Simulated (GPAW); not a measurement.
The system is SnSe2.

```xyz
3
Lattice="3.8110 0.0000 0.0000 -1.9055 3.3004 0.0000 0.0000 0.0000 6.1360" Properties=species:S:1:pos:R:3 pbc="T T T"
Sn    0.0000    0.0000    0.0000
Se    1.9055    1.1001    4.6081
Se    0.0000    2.2003    1.5279
```

| Item | Value |
| --- | --- |
| Program | GPAW 26.7.0 |
| Task | relaxation of cell and atoms |
| Functional | SCAN |
| Dispersion | D3 |
| Potentials or basis | GPAW PAW data sets (gpaw-data 1.2.1) |
| Cutoff | 600 eV |
| Basis | pw |
| k mesh | 6 × 6 × 3 |
| Occupations | fermi-dirac, width 0.05 eV |
| Spin | no spin polarisation |

At the start: pressure 2.7 GPa; volume 25.73 Å³/atom.

Q: Where does the relaxation end?

A: Over 36 steps the energy falls by 10.3 meV/atom and the volume is 26.69 Å³/atom (+3.7 %); space group P-3m1 (No. 164, to 0.05 Å).

The path:
```tsv
step	energy change (eV)	largest force (eV/Å)	pressure (GPa)	volume (Å³)
1	0.0000	0.4598	2.65	77.18
2	-0.0092	0.3643	2.14	77.51
3	-0.0211	0.1955	1.25	78.11
4	-0.0274	0.0168	0.20	78.88
5	-0.0245	0.2061	-0.75	79.66
6	-0.0248	0.1986	-0.71	79.64
7	-0.0254	0.1830	-0.64	79.59
8	-0.0262	0.1607	-0.53	79.52
9	-0.0270	0.1321	-0.40	79.43
10	-0.0277	0.0986	-0.24	79.33
11	-0.0282	0.0615	-0.06	79.23
12	-0.0284	0.0232	0.11	79.13
13	-0.0284	0.0150	0.29	79.05
14	-0.0284	0.0143	0.28	79.05
15	-0.0284	0.0132	0.28	79.06
16	-0.0284	0.0116	0.27	79.07
17	-0.0285	0.0095	0.26	79.08
18	-0.0285	0.0070	0.25	79.09
19	-0.0286	0.0040	0.23	79.11
20	-0.0286	0.0007	0.21	79.13
21	-0.0287	0.0032	0.19	79.15
22	-0.0287	0.0080	0.17	79.18
23	-0.0288	0.0133	0.14	79.21
24	-0.0289	0.0192	0.11	79.25
25	-0.0290	0.0251	0.07	79.29
26	-0.0291	0.0309	0.04	79.34
27	-0.0292	0.0354	0.01	79.39
28	-0.0293	0.0379	-0.01	79.44
29	-0.0295	0.0379	-0.02	79.49
30	-0.0297	0.0344	-0.01	79.54
31	-0.0299	0.0265	0.01	79.59
32	-0.0301	0.0153	0.04	79.63
33	-0.0303	0.0035	0.08	79.69
34	-0.0305	0.0047	0.10	79.78
35	-0.0306	0.0055	0.08	79.90
36	-0.0308	0.0024	0.02	80.07
```

Final structure:
```
Sn Se
1.0
     3.82673    0.00000    0.00000
    -1.91336    3.31404    0.00000
     0.00000    0.00000    6.31375
Sn Se
1 2
Direct
  0.00000 0.00000 0.00000
  0.66667 0.33333 0.75103
  0.33333 0.66667 0.24897
```

Caveat: the real-space grid changes only in steps as the cell moves; the PAW data sets were made with another functional, which shifts forces and pressure a little.

The SCAN+D3 cell relaxation behind this (3 atoms in its input) took 20 min of wall time on one thread of AMD EPYC 9R45 (Zen 5). The host was shared with other jobs.
